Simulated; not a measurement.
# InSb

Computed with an electronic-structure code (plane waves, PAW, 420 eV cutoff): PBEsol, scalar-relativistic, no spin polarisation, 6×6×10 k-mesh, Gaussian smearing of 0.05 eV. The datasets are the program's generated set soft_2.

```xyz
4
Lattice="5.6884 0.0000 0.0000 0.0000 5.7561 0.0000 0.0000 0.0000 3.2530" Properties=species:S:1:pos:R:3 pbc="T T T"
In    0.0000    0.0000    0.0732
In    2.8442    2.8781   -0.0732
Sb    2.8442    0.0000    2.2686
Sb    0.0000    2.8781    0.9845
```

The chain of runs began from a cell as deposited in COD, expanded in volume. The relaxation kept the space group but changed the cell's proportions, one axis by 3 % at equal volume, so the results may not describe the measured structure.

The cell is relaxed to zero pressure at this level.

The cell has space group Pmmn (read at 0.01 Å). In it the stress is -0.04, 0.00, 0.00, 0.00, 0.00, 0.00 GPa and the largest force component 0.001 eV/Å. Each change below starts from this cell, without further relaxation. Stress is in GPa, positive in compression, in the order xx, yy, zz, yz, xz, xy; energies are counted from the cell above and are free energies with the smearing's entropy, which match forces and stress in a metal.

Problem. What happens when atom 1 (In) is moved by 0.02 Å along x?

Solution. The energy changes by 0.7 meV per cell, and the force on it along the shift is -0.065 eV/Å (−F/u = 3.27 eV/Å²). Stress: -0.03, 0.00, 0.00, 0.00, -0.09, 0.00.
```
atom  Fx (eV/Å)     Fy      Fz
 In1     -0.065  0.000   0.001
 In2      0.005  0.000   0.001
 Sb3      0.068  0.000   0.000
 Sb4     -0.008  0.000  -0.001
```

Problem. What stress follows from an engineering strain of 1 % in zz, atoms carried along?

Solution. -0.30, -0.17, -1.10, 0.00, 0.00, 0.00 GPa; the energy changes by 3.7 meV per cell.
The change of the stress over the strain gives a clamped-atom stiffness of about 110 GPa for this component, a secant value that lies under the elastic constant in tension and over it in compression, by several per cent for each per cent of strain.
In a harmonic crystal the energy would rise by V(½Cε² − σ₀ε), with σ₀ the stress of the unstrained cell, = 3.6 meV, which matches.

No spin–orbit coupling, a notable omission for heavy elements.

Time and hardware: 3 timed runs behind this (PBEsol single point; inputs of 4 atoms) took 5.2 to 27 s of wall time each, on 4 threads of Arm Neoverse V2. Launch command: `dft run input.yaml --threads 4 --pin off --max-ram 4096MiB --backend cpu --events-out ev --progress --plain --runs-dir out`. The hosts were shared with other jobs. The program was a development build.
